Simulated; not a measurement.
## AsP: the effect of exact exchange

The system is AsP.

```xyz
2
Lattice="1.8426 1.0638 3.3263 -1.8426 1.0638 3.3263 0.0000 -2.1277 3.3263" Properties=species:S:1:pos:R:3 pbc="T T T"
As    0.0000    0.0000    7.7089
P     0.0000    0.0000    2.2700
```

The cell comes from a database or a generator and needn't be the stable form of this composition.

Alike in all runs:

| Quantity | Value |
| --- | --- |
| Program | unnamed code |
| Task | single point |
| Functional | HSE06 form with a typed share of exact exchange |
| Potentials or basis | built-in PAW |
| Cutoff | 420 eV (not typed: the program's choice for these potentials) |
| k mesh | 5 × 5 × 5 |
| Occupations | fermi-dirac, width 0.05 eV |
| Spin | no spin polarisation |

```tsv
exact exchange	gap on the mesh (eV)	pressure (GPa)	largest force (eV/Å)
0.05	0.35	-1.0	0.29
0.1	0.37	-1.6	0.35
0.15	0.39	-2.2	0.40
0.2	0.42	-2.8	0.46
0.25	?	?	?
0.3	0.50	-3.9	0.57
```

Question: What does the run with exact exchange 0.25 give?

Answer: gap on the mesh 0.46 eV; pressure -3.4 GPa; largest force 0.52 eV/Å.

Worked out: A parabola through the other rows of the gap on the mesh, of slope 0.791 eV per unit of exact exchange there, gives 0.46 eV, against the run's 0.46. A straight line through the other rows of the pressure, of slope -11.6 GPa per unit of exact exchange, gives -3.3 GPa, against the run's -3.4. A straight line through the other rows of the largest force, of slope 1.12 eV/Å per unit of exact exchange, gives 0.51 eV/Å, against the run's 0.52.

Caveats: odd divisions of the mesh miss points on the zone boundary, where band edges often lie, so the gap on the mesh can be too wide; the PAW data sets come from PBE, with cores solved anew for the run's functional, which leaves a small shift of forces and pressure; the thresholds are loose for stress.

A k mesh can miss the band edges.

Run times: 6 timed runs behind this (inputs of 2 atoms) needed 26 to 30 s of wall time each (median 27 s), on 2 threads of Arm Neoverse N1. Launch command: `dft run input.yaml --threads 2 --pin off --max-ram 5632MiB --backend cpu --events-out ev --progress --plain --runs-dir out`. The hosts were shared with other jobs. The program was a development build.
